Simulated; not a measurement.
# NbN (P-6m2): one cell, many starting occupations

Aim: start the open shells of NbN (P-6m2) from different occupation matrices at one fixed cell, and see in which states the SCF ends. Cell and atoms stay fixed.

Method: DFT LDA without U, plane waves, PAW.

### Step 1. The system as given

The structure is hexagonal, space group P-6m2 (No. 187). Conventional cell: a = 2.940 Å, b = 2.940 Å, c = 2.790 Å, α = 90.00°, β = 90.00°, γ = 120.00°. Around Nb (site symmetry -6m2) lie 6 N at 2.20 Å. N (site symmetry -6m2) is surrounded by 6 Nb at 2.20 Å.

Structure file:

```cif
data_structure
_symmetry_space_group_name_H-M 'P 1'
_symmetry_Int_Tables_number 1
_cell_length_a 2.9400
_cell_length_b 2.9400
_cell_length_c 2.7900
_cell_angle_alpha 90.000
_cell_angle_beta 90.000
_cell_angle_gamma 120.000
_cell_volume 20.88
loop_
_atom_site_label
_atom_site_type_symbol
_atom_site_fract_x
_atom_site_fract_y
_atom_site_fract_z
_atom_site_occupancy
Nb1 Nb 0.00000 0.00000 0.50000 1
N1 N 0.66667 0.33333 0.00000 1
```

Magnetic order typed: ferromagnetic.

The runs: from atoms, symmetry kept, no search; natural orbitals of the symmetric run, filled by rank; random orbitals: single harmonics, first filling; random orbitals: fully mixed, first filling; random orbitals: drawn by pairs, first filling; from atoms, default search.

### Step 2. From atoms, symmetry kept, no search

Input file input.yaml:

```yaml
crystal:
  lattice:
    - [2.93999649, 0.0, 0.0]
    - [-1.46999825, 2.54611165, 0.0]
    - [0.0, 0.0, 2.7899986]
  atoms:
    - { symbol: Nb, position: [0.0, 0.0, 0.5], spin: 2.0 }
    - { symbol: "N", position: [0.6666666667, 0.3333333333, 0.0] }
basis:
  ecutwfc: 420
  ecutrho_ratio: 4
kpoints:
  mp_grid: { grid: [7, 7, 7] }
hamiltonian:
  xc: lda
scf:
  occupations: { method: gaussian, width: 0.05 }
  lower_state_search: "off"
  max_iter: 150
output:
  forces: true
  stress: true
  eigenvalues: true
  populations: true
  hubbard: { sites: [{ site: 0, l: d }] }
magnetization:
  spin_polarized: true
```

Started as:

```bash
> dft run input.yaml --threads 2 --pin off --max-ram 3072MiB --backend cpu --events-out ev --progress --plain --runs-dir out
```

Output (excerpt; [...] marks lines left out):

```text
Warning: RAYON_NUM_THREADS=2 ignored (pool sized by the plan → 2); use --threads N
[...]
Pseudopotentials: kind: paw
Pseudopotential: Nb, paw, valence charge 13, recommended cutoff 420 eV (normal), Nb.paw
Pseudopotential: N, paw, valence charge 5, recommended cutoff 420 eV (normal), N.paw
Functional definition: SPW92
[...]
Crystal: 2 atoms, lattice volume = 20.885 Å³
Basis set: ecut = 420 eV, 405 PW (Γ)
Bands: 14, of which v1, the nominal top of the filled ones, is band 9 counted from 1 (8 counted from 0)
Symmetry: 12 space group operations
Space group: P-6m2 (ITA 187), of the structure as read, at distance tolerance 2.8e-5 Å
Magnetic group: BNS 187.209 (UNI 1439), of the structure as read, at distance tolerance 2.8e-5 Å
k-points: 32 of 343 (time reversal used)
[...]
Starting moments: Σ|m| = 2 μB on 1 of 2 sites
[...]
WARN: the starting moments were not kept: the SCF closed with an absolute magnetisation of 4.1e-7 μB, where they sum to 2 μB in size (1 site). That is at most 0.1 of that sum. Measured as dr2_m measures the in/out step, that magnetisation stands 4.4e-14 eV from none, at or under the [...]
        0.000000       0.000000      13.653722
  P = ⅓ Tr σ = 2.6005 GPa (26.005 kbar)
--- Band table (eV; the first three rows and the last of 64) ---
  k-point 0 ↑: bands = ["-35.6978", "-11.3686", "-11.2504", "-11.2504", "2.8915", "14.9966", "14.9966", "15.6060", "17.3616", "23.0140", "23.0140", "23.1194", "23.2811", "23.2811"]
[...]
--- Löwdin populations: 2 sites ---
  site symbol       q [e]    m [muB]
     0     Nb     12.3649     0.0000
     1      N      5.5612    -0.0000
  spilling = 0.004106 (of n_electrons = 18.000000)
--- Occupation matrices: 1 shell (Löwdin-built; ε = 2.00e-2, provisional) ---
  Nb0 d_4D: site group D3h (-6m2)
  Nb0 d_4D up     Tr n = 1.9967  λ = 0.308 0.308 0.437 0.437 0.507  [2× xz 0.50 E''(1.00) | 2× x2-y2 0.50 E'(1.00) | z2 1.00 A1'(1.00)]
  Nb0 d_4D dn     Tr n = 1.9967  λ = 0.308 0.308 0.437 0.437 0.507  [2× xz 0.50 E''(1.00) | 2× x2-y2 0.50 E'(1.00) | z2 1.00 A1'(1.00)]
  Tr n, λ and their labels are of the run-group-symmetrised matrices; stabiliser: 24 of 24 elements of G0×{1,Θ} (closed), max defect 5.0e-8 at τ = 4.2e-3
```

It took 1.9 s on 2 threads of Arm Neoverse V2, shared host; peak memory 0.27 GiB.

End state: no gap, pressure 2.6 GPa, no moment over 0.05 μB in any sphere, largest force component 0.00 eV/Å, 12 symmetry operations imposed.

How the shells are filled (orbitals counted by the eigenvalues of the occupation matrices):

```csv
shell,channel,electrons,over 0.8,0.2 to 0.8,under 0.2
Nb 4d (atom 1),up,2.00,0,5,0
Nb 4d (atom 1),down,2.00,0,5,0
```

### Step 3. Natural orbitals of the symmetric run, filled by rank

Edit input.yaml of step 2 so:

```diff
@@ -15,2 +15,21 @@
   xc: lda
+  hubbard:
+    sites:
+      - { site: 0, l: d, u_eff: 0.0, starting_ns: [{ spin: up, occupation_matrix: s0up }, { spin: down, occupation_matrix: s0down }] }
+    occupation_matrices:
+      s0up:
+        matrix:
+          - [0.97, 0.0, 0.0, 0.0, 0.0]
+          - [0.0, 0.02, 0.0, 0.0, 0.0]
+          - [0.0, 0.0, 0.02, 0.0, 0.0]
+          - [0.0, 0.0, 0.0, 0.02, 0.0]
+          - [0.0, 0.0, 0.0, 0.0, 0.97]
+      s0down:
+        matrix:
+          - [0.02, 0.0, 0.0, 0.0, 0.0]
+          - [0.0, 0.02, 0.0, 0.0, 0.0]
+          - [0.0, 0.0, 0.02, 0.0, 0.0]
+          - [0.0, 0.0, 0.0, 0.02, 0.0]
+          - [0.0, 0.0, 0.0, 0.0, 0.02]
+    ns_hold: { iters: 10 }
 scf:
@@ -25,2 +44,6 @@
   hubbard: { sites: [{ site: 0, l: d }] }
+  write_density: true
+  write_potential: true
+  elf: true
+  volumetric_format: npy
 magnetization:
```

The typed matrices put 0.97 on the chosen orbitals and 0.02 on the others, and are held for 10 cycles.

Started as:

```bash
> dft run input.yaml --threads 2 --pin off --max-ram 3072MiB --backend cpu --events-out ev --progress --plain --runs-dir out
```

Output (excerpt; [...] marks lines left out):

```text
Warning: crystal.symmetry: narrowed to the stabiliser of the occupation matrices — unitary ops 12 → 4; lowered by the specified shell (site 0, l: d); largest admitted image defect 3.7e-9, smallest excluded 7.1e-1 — at a splitting's scale: the group the occupation matrices' own texture admits
Warning: RAYON_NUM_THREADS=2 ignored (pool sized by the plan → 2); use --threads N
Nb: projections on atomic orbitals take those of the free atom [Ar 3d10] 4s2 4p6 4d4 5s1, of charge +0.00 (hamiltonian.pseudopotentials.projection_atoms); the dataset's partial waves leave at most 4.9e-6 of an orbital's norm unspanned inside its sphere
N: projections on atomic orbitals take those of the free atom [He] 2s2 2p3, of charge +0.00 (hamiltonian.pseudopotentials.projection_atoms); the dataset's partial waves leave at most 9.3e-9 of an orbital's norm unspanned inside its sphere
[...]
WARN: the starting moments were not kept: the SCF closed with an absolute magnetisation of 7.4e-7 μB, where they sum to 2 μB in size (1 site). That is at most 0.1 of that sum. Measured as dr2_m measures the in/out step, that magnetisation stands 1.3e-13 eV from none, at or under the [...]
WARN: hamiltonian.hubbard: on 2 of 2 specified blocks the occupation matrix of this SCF's result fails the test of the specified filling. At site 0 ↑ (sites count from 0 in the list of atoms of the cell that this SCF solves) the least filled combination of the orbitals specified full has [...]
--- Löwdin populations: 2 sites ---
  site symbol       q [e]    m [muB]
     0     Nb     12.3651    -0.0000
     1      N      5.5619     0.0000
  spilling = 0.004058 (of n_electrons = 18.000000)
--- Occupation matrices: 1 shell (run DFT+U table (all-electron-ortho-atomic); ε = 2.00e-2, provisional) ---
  Nb0 d_4D: site group D3h (-6m2)
  Nb0 d_4D up     Tr n = 1.9853  λ = 0.304 0.304 0.436 0.436 0.507  [2× xz 0.50 E''(1.00) | 2× x2-y2 0.50 E'(1.00) | z2 1.00 A1'(1.00)]
  Nb0 d_4D dn     Tr n = 1.9853  λ = 0.304 0.304 0.436 0.436 0.507  [2× xz 0.50 E''(1.00) | 2× x2-y2 0.50 E'(1.00) | z2 1.00 A1'(1.00)]
  specified occupation → Nb0 d_4D up: matrix, ‖Δ‖_F = 0.9131, Tr Δ = +0.0147, displaced = 0.9902, d_λ = 0.9131; orbital distance = 0.7071
  specified occupation → Nb0 d_4D dn: matrix, ‖Δ‖_F = 0.8622, Tr Δ = -1.8853, displaced = 0.9427, d_λ = 0.8622; orbital distance = 0.0000
  Tr n, λ and their labels are of the run-group-symmetrised matrices; stabiliser: 24 of 24 elements of G0×{1,Θ} (closed), max defect 4.0e-7 at τ = 4.2e-3
```

Run time: 8.5 s. Hardware: 2 threads of Arm Neoverse V2, shared host; peak memory 0.31 GiB.

It ends with no gap, pressure 2.6 GPa, no moment over 0.05 μB in any sphere, largest force component 0.00 eV/Å, 4 symmetry operations imposed. The program reports that the typed filling wasn't kept.

The shells' filling, with natural orbitals sorted by occupation:

```csv
shell,channel,electrons,over 0.8,0.2 to 0.8,under 0.2
Nb 4d (atom 1),up,1.99,0,5,0
Nb 4d (atom 1),down,1.99,0,5,0
```

Density in a lattice plane of the grid's cell (edges 2.94 and 2.79 Å, at 0.000 of the third edge), which holds Nb.

Ten even steps from ' ' (0.29 e/Å³) to '@' (5.11 e/Å³):
```
                                                
                                                
......                                      ....
----::....                              ....::--
**++++==::..                          ..::==++++
@@%%##**==--..                      ..--==**##%%
@@@@@@%%**==::..                  ..::==**%%@@@@
@@@@@@@@##++--..                  ..--++##@@@@@@
%%@@@@@@%%**--::                  ::--**%%@@@@@@
@@@@@@@@##++--..                  ..--++##@@@@@@
@@@@@@%%**==::..                  ..::==**%%@@@@
@@%%##**==--..                      ..--==**##%%
**++++==::..                          ..::==++++
----::....                              ....::--
......                                      ....
                                                
                                                
                                                
```
Columns run along the first of these edges and rows up along the second, over one cell in 24 and 18 even steps from the bottom left corner. Atoms in the plane (fractional): Nb at (1.00, 0.50).

ELF in the same plane.

Ten even steps from ' ' (0.04) to '@' (0.80):
```
::::::::::::--++**####%%%%%%####**++--::::::::::
----::::::::::--++**##########**++--::::::::::--
++++==--::....::--==++******++==--::....::--==++
%%%%##++==::....::--==++++++==--::....::==++##%%
@@@@@@%%**==::....::::------::::....::==**%%@@@@
@@@@@@@@%%##==--....::::::::::....--==##%%@@@@@@
**####%%@@%%**==::::::::::::::::::==**%%@@%%####
::==++%%@@@@##++--::::::::::::::--++##@@@@%%++==
  ..==##@@@@%%**--::::::::::::::--**%%@@@@##==..
::==++%%@@@@##++--::::::::::::::--++##@@@@%%++==
**####%%@@%%**==::::::::::::::::::==**%%@@%%####
@@@@@@@@%%##==--....::::::::::....--==##%%@@@@@@
@@@@@@%%**==::....::::------::::....::==**%%@@@@
%%%%##++==::....::--==++++++==--::....::==++##%%
++++==--::....::--==++******++==--::....::--==++
----::::::::::--++**##########**++--::::::::::--
::::::::::::--++**####%%%%%%####**++--::::::::::
::::::::::--==++**##%%%%%%%%%%##**++==--::::::::
```
Columns run along the first of these edges and rows up along the second, over one cell in 24 and 18 even steps from the bottom left corner. Atoms in the plane (fractional): Nb at (1.00, 0.50).

Both are smooth fields of the valence electrons: close to the nuclei they are not physical.

The highest ELF values outside the cores: 0.83 in the shell around N, 0.7 Å from N; 0.73 between the atoms, 1.7 Å from Nb.

ELF in the plane through atom 1 (Nb) and two of its nearest N neighbours, 7.2 Å on a side, that atom in the middle and its first bond to the right.

Ten even steps from '0' (0.04) to '9' (0.82):
```
7762258998411233200000289
0112222222113453100000387
0112588851169998510132379
0002885793388459842477434
0103873694398239942478620
2443689972379999621344310
5785222322223454211332100
4675200122366520147886300
2332000103898982389789731
4431000003860693497138843
9985101224898983399789732
5698324764356632357886311
1398435785200122233211125
9996223443100112799861279
5542112321000004963783497
4101478862001114975893498
9723898896213544688852379
7934960498435885211122222
9824997897324664100112677
```
Atoms in the plane (Å from the middle): N (-3.5, -1.1), N (-1.7, -3.2), Nb (-1.8, 2.2), Nb (0.0, 0.0), N (0.4, 2.2), Nb (1.8, -2.2), N (2.2, 0.0).

[end of part 1 of 4]
